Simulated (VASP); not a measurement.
# Band gap in VASP: time against ENCUT (eV)

VASP 6.6.1. In each row only this setting changes. Both runs of a row used the same kind of processor and as many cores (4) on a shared host; rows can differ in both.

| Material | Functional | Atoms | ENCUT (eV), loosest | Time (s) | ENCUT (eV), tightest | Time (s) | Ratio |
|---|---|---|---|---|---|---|---|
| MgO (Fm-3m) | TB-mBJ | 2 | 300 | 8.0 | 1200 | 25 | 3.1 |
| Si (Fd-3m) | Becke-Johnson (c = 1) | 2 | 300 | 9.1 | 800 | 29 | 3.2 |
| SiC (F-43m) | TB-mBJ | 2 | 300 | 9.9 | 1200 | 30 | 3.1 |
| BAs (F-43m) | TB-mBJ | 2 | 300 | 14 | 1200 | 61 | 4.4 |
| KF (Fm-3m) | TB-mBJ | 2 | 300 | 19 | 1200 | 80 | 4.1 |
| BN (P6_3/mmc) | TB-mBJ | 4 | 300 | 15 | 1200 | 84 | 5.5 |
| HfO₂ (Fm-3m) | mBJ (alpha 0.488, beta 0.5, e 1) | 3 | 300 | 28 | 1200 | 84 | 2.9 |
| CdTe (F-43m) | mBJ (alpha 0.488, beta 0.5, e 1) | 2 | 300 | 31 | 800 | 85 | 2.8 |
| CdS (P6_3mc) | mBJ (alpha 0.488, beta 0.5, e 1) | 4 | 300 | 57 | 800 | 157 | 2.8 |

The tightest run takes 2.8 to 5.5 times as long as the loosest, 3.1 times in the median. These times include fixed costs, such as the start and steps that the setting doesn't touch.

Hardware for the timed runs behind this: 4 MPI ranks of Intel Xeon 6975P-C (Granite Rapids) or Intel Xeon Platinum 8259CL (Skylake/Cascade Lake). The machines were shared with other jobs.
